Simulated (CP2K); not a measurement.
BeSe under changes of volume

One of the cells (16.290 Å³/atom); the others are scaled copies at fixed shape and fractional positions:

```xyz
2
Lattice="3.5850 0.0000 0.0000 1.7925 3.1047 0.0000 1.7925 1.0349 2.9272" Properties=species:S:1:pos:R:3 pbc="T T T"
Se    5.3775    3.1047    2.1954
Be    0.0000    0.0000    0.0000
```

| Quantity | Value |
| --- | --- |
| Program | CP2K 2026.2 |
| Functional | PBEsol |
| Potentials or basis | POTENTIAL_UZH Se GTH-PBE-q6, Be GTH-PBE-q4; TZVP-MOLOPT-PBE-GTH basis |
| Density cutoff | 11565 eV |
| k mesh | 9 × 9 × 9 |
| Occupations | fermi-dirac, width 0.05 eV |
| Spin | no spin polarisation |

| volume (Å³/atom) | energy over the lowest point (meV/atom) | pressure (GPa) | gap on the mesh (eV) |
| --- | --- | --- | --- |
| 15.313 | 72.08 | 12.4 | 3.15 |
| 15.639 | ? | ? | ? |
| 15.965 | 31.55 | 7.7 | 3.27 |
| 16.290 | 18.04 | 5.6 | 3.33 |
| 16.616 | 8.50 | 3.8 | 3.38 |
| 16.942 | 2.59 | 2.1 | 3.43 |
| 17.268 | 0.00 | 0.5 | 3.48 |

**Question.** What does the run at 15.639 Å³/atom give?

**Answer.** Energy over the lowest point 49.42 meV/atom; pressure 9.9 GPa; gap on the mesh 3.21 eV.

Worked out: A Birch-Murnaghan fit of order 3 (a polynomial in V^(-2/3)) to the other rows has its minimum at 17.38 Å³/atom, just outside them, with B0 = V·E''(V) = 77 GPa and B' = 3.7. It gives 49.42 meV/atom at 15.639 Å³/atom, against the run's 49.42, and -dE/dV = 9.9 GPa, against 9.9. A straight line through the other rows of the gap, of slope 2.74 eV per unit of ln V, gives 3.21 eV, against the run's 3.21.

Energies are extrapolated to zero smearing.

Caveats: the potentials were made for another functional, which shifts forces and pressure; an odd mesh through Γ misses points on the zone boundary, where band edges often lie; the basis of atomic orbitals isn't converged, which shifts pressures, moduli and gaps. Spin-orbit coupling on Se is left out.

Run times: 7 timed runs behind this (PBEsol single point; inputs of 2 atoms) took 15 to 20 s of wall time each (median 16 s), on one thread of Intel Xeon 6975P-C (Granite Rapids). Launch command: `OMP_NUM_THREADS=1 cp2k.psmp -i bese_eos.inp -o bese_eos.out`. The hosts were shared with other jobs, which can slow a run.
